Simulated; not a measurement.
# YZn under changes of volume

One of the cells (22.559 Å³/atom); the others are scaled copies at fixed shape and fractional positions:

```
Y Zn
1.0
     3.56000    0.00000    0.00000
     0.00000    3.56000    0.00000
     0.00000    0.00000    3.56000
Y Zn
1 1
Direct
  0.00000 0.00000 0.00000
  0.50000 0.50000 0.50000
```

| Item | Value |
| --- | --- |
| Program | unnamed code |
| Functional | PBE |
| Potentials or basis | all-electron LAPW, scalar-relativistic |
| Cutoff | 196 eV (chosen from the basis error) |
| Basis error allowed | 0.0005 eV/atom |
| k mesh | 8 × 8 × 8 |
| Occupations | fermi-dirac, width 0.05 eV |
| Spin | no spin polarisation |

| volume (Å³/atom) | energy over the lowest point (meV/atom) | pressure (GPa) |
| --- | --- | --- |
| 21.205 | ? | ? |
| 21.657 | 15.20 | 3.9 |
| 22.108 | 6.22 | 2.4 |
| 22.559 | 1.28 | 1.1 |
| 23.010 | 0.00 | -0.2 |
| 23.461 | 2.05 | -1.3 |
| 23.913 | 7.11 | -2.3 |

What does the run at 21.205 Å³/atom give?

Energy over the lowest point 28.63 meV/atom; pressure 5.6 GPa.

Worked out: A Birch-Murnaghan fit of order 3 (a polynomial in V^(-2/3)) to the other rows has its minimum at 22.95 Å³/atom with B0 = V·E''(V) = 61 GPa and B' = 4.0. It gives 28.69 meV/atom at 21.205 Å³/atom, against the run's 28.63, and -dE/dV = 5.6 GPa, against 5.6.

Energies are extrapolated to zero smearing.

Time and hardware: 6 timed runs behind this (PBE single point; inputs of 2 atoms) took 5.4 to 5.7 s of wall time each (median 5.6 s), on one thread of Intel Xeon 6975P-C (Granite Rapids). Launch command: `dft run input.yaml --threads 1 --pin off --max-ram 3072MiB --backend cpu --events-out ev --progress --plain --runs-dir out`. The hosts were shared, so the times are rough. The program was a development build.
